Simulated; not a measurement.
# Spin–orbit splittings in YbS

```
CELL_PARAMETERS angstrom
0.00000 2.83190 2.83190
2.83190 0.00000 2.83190
2.83190 2.83190 0.00000
ATOMIC_POSITIONS crystal
Yb 0.50000 0.50000 0.50000
S 0.00000 0.00000 0.00000
```

Atoms are numbered in the order listed.

Structure from Materials Project entry mp-1820 (possibly hypothetical), not relaxed further.

Where the f shell is localised, expect the real compound to differ from this run without U.

Methods: DFT, PBE, all-electron LAPW, scalar-relativistic; DFT, PBE, all-electron LAPW, Dirac equation with spin-orbit coupling.

Sampling and basis: a Γ-centred 9×9×9 k mesh, Fermi–Dirac smearing of 0.02 eV, basis error target 0.25 meV/atom, no spin polarisation.

Levels between -8 and 1 eV, each run counted from its own valence-band top where it has a gap, else its Fermi level. Scalar levels are listed once for both spins; with the coupling every spinor state is counted. Levels near the edges of the range can cross them.

Q: At Γ (0.000, 0.000, 0.000) the scalar-relativistic levels are -2.82 (×3), -0.31, -0.20 (×3), 0.04 (×3). What are they with spin–orbit coupling?

A: -3.16 (×2), -3.06 (×4), -1.52 (×2), -1.27 (×4), -0.20 (×2), -0.04 (×4), 0.08 (×2), 0.82 (×2).

Q: At L (0.500, 0.500, 0.500) the scalar-relativistic levels are -6.10, -4.00 (×2), -0.35, -0.30 (×2), -0.24 (×2), -0.21, -0.20. What are they with spin–orbit coupling?

A: -6.34 (×2), -4.25 (×2), -4.22 (×2), -1.54 (×2), -1.53 (×2), -1.52 (×2), -0.24 (×2), -0.21 (×2), -0.19 (×2), -0.16 (×2).

Q: At U (0.625, 0.250, 0.625) the scalar-relativistic levels are -4.66, -4.52, -3.73, -0.33, -0.28, -0.27, -0.25 (×2), -0.21, -0.17. What are they with spin–orbit coupling?

A: -4.95 (×2), -4.74 (×2), -3.97 (×2), -1.53 (×2), -1.52 (×2), -1.49 (×2), -0.24 (×2), -0.20 (×2), -0.20 (×2), -0.14 (×2), 0.87 (×2).

Time and hardware: of two timed runs behind this (inputs of 2 atoms), the shorter took 23 s of wall time and the longer 4.7 min, on one thread (processor not recorded). The program was a development build.
